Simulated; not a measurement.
MgF2 (P4_2/mnm) from a database of computed structures, relaxed with r2SCAN. Space group P4_2/mnm (No. 136), tetragonal; conventional cell a = 4.622 Å, c = 3.046 Å, 10.85 Å³ an atom. Mg has 6 F at 1.98–1.99 Å; F has 3 Mg at 1.98–1.99 Å.

```
Mg F
1.0
     4.62190    0.00000    0.00000
     0.00000    4.62209    0.00000
     0.00000    0.00000    3.04615
Mg F
2 4
Direct
  0.50000 0.50000 0.50000
  0.00000 0.00000 0.00000
  0.80291 0.19701 0.50000
  0.19709 0.80299 0.50000
  0.30291 0.30299 0.00000
  0.69709 0.69701 0.00000
```

3 runs of a plane-wave code on this cell differ in the functional (and in the settings that go with it). Levels are in eV from each run's valence top; v1 is the last filled band, c1 the first empty one.

Run A, mean stress +4.9 GPa (compression positive):
```
point     v4     v3     v2     v1     c1     c2
    Γ  -0.72  -0.32  -0.32   0.00   7.16  12.32
    X  -0.97  -0.97  -0.38  -0.38   9.56   9.56
    M  -0.95  -0.95  -0.78  -0.78  11.28  11.28
    Z  -1.15  -1.15  -0.85  -0.85  11.90  11.90
```

Run B, mean stress +1.1 GPa (compression positive):
```
point     v4     v3     v2     v1     c1     c2
    Γ  -0.67  -0.29  -0.29   0.00  10.24  15.51
    X  -0.95  -0.95  -0.38  -0.38  12.72  12.72
    M  -0.93  -0.93  -0.82  -0.82  14.51  14.51
    Z  -1.21  -1.21  -0.90  -0.90  15.16  15.16
```

Run C, mean stress +1.1 GPa (compression positive):
```
point     v4     v3     v2     v1     c1     c2
    Γ  -0.68  -0.29  -0.29   0.00   9.47  14.73
    X  -0.95  -0.95  -0.38  -0.38  11.94  11.94
    M  -0.93  -0.93  -0.82  -0.82  13.72  13.72
    Z  -1.20  -1.20  -0.89  -0.89  14.37  14.37
```

Question: Match the runs to PBE, HSE06, PBE0.

Answer: A is PBE, B is PBE0, C is HSE06. In order of the gap: PBE 7.16, HSE06 9.47, PBE0 10.24 eV.

The values are computed, spin-unpolarised, and not measurements.

The stress of a hybrid is loosely converged in these runs.

The meshes of the hybrids are coarse, so their gaps aren't converged to the digits shown.

Wall times with 6 atoms in the input: PBE band structure, 3.3 s; PBE relaxation, 14 s; r2SCAN relaxation, 29 s; HSE06 single point, 35 s; PBE0 single point, 35 s. They ran on 4 threads of Arm Neoverse V2. Launch command: `dft run input.yaml --threads 4 --pin off --max-ram 6451MiB --backend cpu --events-out ev --progress --plain --runs-dir out`. This isn't a like-for-like benchmark. The hosts were shared, so the times are rough. The program was a development build.
